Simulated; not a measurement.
**What a change of settings does to a run on Ba2N**

Structure from Materials Project entry mp-1892 (possibly hypothetical), not relaxed further.

First run: DFT, r2SCAN, all-electron PAW with datasets made for the crystal, scalar-relativistic.

Command: `dft run input.yaml --threads 1 --pin off --max-ram 4096MiB --backend cpu --events-out ev --progress --plain --runs-dir out` The run took 59 s on 1 thread of Intel(R) Xeon(R) Platinum 8488C (Sapphire Rapids), on a shared host.

```yaml
crystal:
  lattice:
    - [2.0228103002, 1.1678700713, 7.674974867]
    - [-2.0228103002, 1.1678700713, 7.674974867]
    - [0.0, -2.3357401427, 7.674974867]
  atoms:
    - { symbol: Ba, position: [0.73192504, 0.73192504, 0.73192504] }
    - { symbol: Ba, position: [0.26807496, 0.26807496, 0.26807496] }
    - { symbol: "N", position: [0.0, 0.0, 0.0] }
kpoints:
  mp_grid: { grid: [10, 10, 10] }
  band_path:
    path:
      - [0.0, 0.0, 0.0]
      - [0.5, 0.5, 0.5]
      - [0.8178970097, 0.1821029903, 0.5]
      - [0.5, -0.1821029903, 0.1821029903]
      - [0.5, 0.0, 0.0]
      - [0.0, 0.0, 0.0]
      - [0.3410514951, -0.3410514951, 0.0]
      - [0.6589485049, 0.0, 0.3410514951]
      - [0.5, 0.0, 0.5]
    npoints: 8
scf:
  occupations: { method: fermi_dirac, width: 0.08 }
hamiltonian:
  xc: r2scan
  pseudopotentials: { kind: all_electron, datasets: crystal }
output:
  forces: true
  stress: true
  eigenvalues: true
  efg: { contact_densities: true }
```

Result: converged; pressure -0.79 GPa; largest force 0.180 eV/Å; 14 SCF iterations.

Spin–orbit coupling is left out, though it moves levels of the heavy atoms by tenths of an eV or more.

The input is then changed:

```diff
@@ -25,5 +25,5 @@
   occupations: { method: fermi_dirac, width: 0.08 }
 hamiltonian:
-  xc: r2scan
+  xc: lda
   pseudopotentials: { kind: all_electron, datasets: crystal }
 output:
```

Task: Predict the outcome of the changed run.

Result: It converged; pressure -3.42 GPa; largest force 0.490 eV/Å; 14 SCF iterations.
